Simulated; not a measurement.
Method: DFT PBE, scalar-relativistic, plane waves, PAW. All cells share a 420 eV cutoff and Γ-centred k meshes spaced about 0.3 Å⁻¹ or finer (0.25 for metals, 2π included). Collinear spin where magnetic atoms keep a moment. Cell and atoms relax within the symmetry of the start, first on a coarse mesh.

One candidate of a structure search for MnAs was built on the sites of a database cell of PbS (Aem2), with a guessed size and parallel starting moments:

Space group Aem2 (No. 39). a = 8.850 Å, b = 4.707 Å, c = 4.710 Å, α = 90.00°, β = 90.00°, γ = 90.00°
```json
{"atom": "Mn", "site": "4c", "symmetry": ".m.", "x": "0.6137", "y": "0.2500", "z": "0.5144"}
{"atom": "As", "site": "4c", "symmetry": ".m.", "x": "0.6246", "y": "0.7500", "z": "0.5066"}
```

Task: What does it relax into?

Result: It goes from Aem2 at 24.5 Å³/atom to P4/nmm at 14.4 Å³/atom, with ferromagnetic moments up to 2.3 μB. Conventional cell: a = 3.325 Å, c = 5.220 Å. Around Mn lie 5 As at 2.48–2.49 Å, 1 As at 2.74 Å and 4 Mn at 2.88 Å; around As lie 5 Mn at 2.48–2.49 Å and 1 Mn at 2.74 Å.

```yaml
crystal:
  lattice:
    - [3.32500, 0.00000, 0.00000]
    - [0.00000, 3.32500, 0.00000]
    - [0.00000, 0.00000, 5.21970]
  atoms:
    - { symbol: Mn, position: [0.50000, 0.00000, 0.65998] }
    - { symbol: Mn, position: [0.00000, 0.50000, 0.34002] }
    - { symbol: As, position: [0.00000, 0.50000, 0.81530] }
    - { symbol: As, position: [0.50000, 0.00000, 0.18470] }
```

Task: How far does this end lie above the lowest MnAs cell of the search, and what is that cell?

Result: It lies 111 meV/atom above the lowest cell, into which a cell as deposited in COD also relaxes. That cell is of the nickel arsenide type. Space group P6_3/mmc (No. 194), hexagonal, a = 3.656 Å, c = 5.502 Å. Mn is surrounded by 6 As at 2.52 Å and 2 Mn at 2.75 Å; As is surrounded by 6 Mn at 2.52 Å. Counting As atoms around Mn (those within 1.25 times the shortest such distance or 1.15 times the sum of covalent radii; a plus sign parts nearer from farther groups), the guess's end has Mn 5+1 and the lowest cell has Mn 6. The lowest cell has 15.9 Å³/atom and no gap on its mesh; the guess's end has none either.

Another magnetic order may lie lower. The guess's end is held by its symmetry and can be a saddle point. Forms with larger cells weren't tried and may lie lower. Some structure types and database cells were kept out of the candidates from the start, so a known form may be missing.

Time and hardware: 5 of the runs behind this (PBE cell relaxation; inputs of 4 atoms) needed 39 to 93 s of wall time each (median 54 s), on one thread of AMD EPYC 9R45 (Zen 5). Launch command: `dft run input.yaml --threads 1 --pin off --max-ram 2560MiB --backend cpu --events-out ev --progress --plain --runs-dir out`. The hosts were shared, and the program was a development build.
